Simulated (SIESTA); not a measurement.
# LiTaO3 under changes of volume

One of the cells (10.569 Å³/atom); the others are scaled copies at fixed shape and fractional positions:

```xyz
10
Lattice="2.5770 1.4878 4.5943 -2.5770 1.4878 4.5943 0.0000 -2.9757 4.5943" Properties=species:S:1:pos:R:3 pbc="T T T"
Ta    0.0000    0.0000    6.8791
Ta    0.0000    0.0000   13.7706
O    -1.6422    0.2208    5.9294
O     1.0123    1.3118    5.9294
O     0.6299   -1.5326    5.9294
O     1.5647   -0.1760    8.2266
O    -0.6299    1.4430    8.2266
O    -0.9348   -1.2670    8.2266
Li    0.0000    0.0000    3.0212
Li    0.0000    0.0000    9.9127
```

```yaml
Program: SIESTA 5.4.2
Functional: LDA
Potentials_or_basis: PseudoDojo 0.4 standard (LDA files)
Basis: DZP (energy shift 0.003 Ry; two zetas on semicore shells)
Grid_cutoff: 800 Ry
Energy_shift: 0.003 Ry
k_mesh: 4 × 4 × 4
Occupations: fermi-dirac, width 0.05 eV
Spin: no spin polarisation
```

```csv
volume (Å³/atom),energy over the lowest point (meV/atom),pressure (GPa),gap on the mesh (eV),largest force (eV/Å)
9.935,19.53,13.2,3.80,0.923
10.146,6.07,7.3,3.72,0.635
10.358,0.00,2.0,3.63,0.370
10.569,?,?,?,?
10.781,7.06,-7.0,3.47,0.121
10.992,18.92,-10.9,3.40,0.327
11.203,35.58,-14.3,3.32,0.521
```

**Question.** What does the run at 10.569 Å³/atom give?

**Answer.** Energy over the lowest point 0.55 meV/atom; pressure -2.8 GPa; gap on the mesh 3.55 eV; largest force 0.129 eV/Å.

Worked out: A Birch-Murnaghan fit of order 3 (a polynomial in V^(-2/3)) to the other rows has its minimum at 10.44 Å³/atom with B0 = V·E''(V) = 237 GPa and B' = 4.3 at fixed shape and positions, which overstates the stiffness. It gives 0.53 meV/atom at 10.569 Å³/atom, against the run's 0.55, and -dE/dV = -2.8 GPa, against -2.8. A straight line through the other rows of the gap, of slope -4 eV per unit of ln V (its deformation potential), gives 3.55 eV, against the run's 3.55.

Energies are extrapolated to zero smearing.

Caveats: short orbitals over semicore shells can move pressures by several GPa; spin-orbit coupling is left out, which moves the levels of the heavy elements; the basis of atomic orbitals isn't converged, which shifts pressures, moduli and gaps.

A mesh can miss the band edges.

Time and hardware: 7 timed runs behind this (LDA single point; inputs of 10 atoms) needed 2.6 to 3.1 min of wall time each (median 2.8 min), on one thread of Arm Neoverse V1. Launch command of the longest: `siesta < LiTaO3.fdf > LiTaO3.out 2>&1`. The hosts were shared with other jobs.
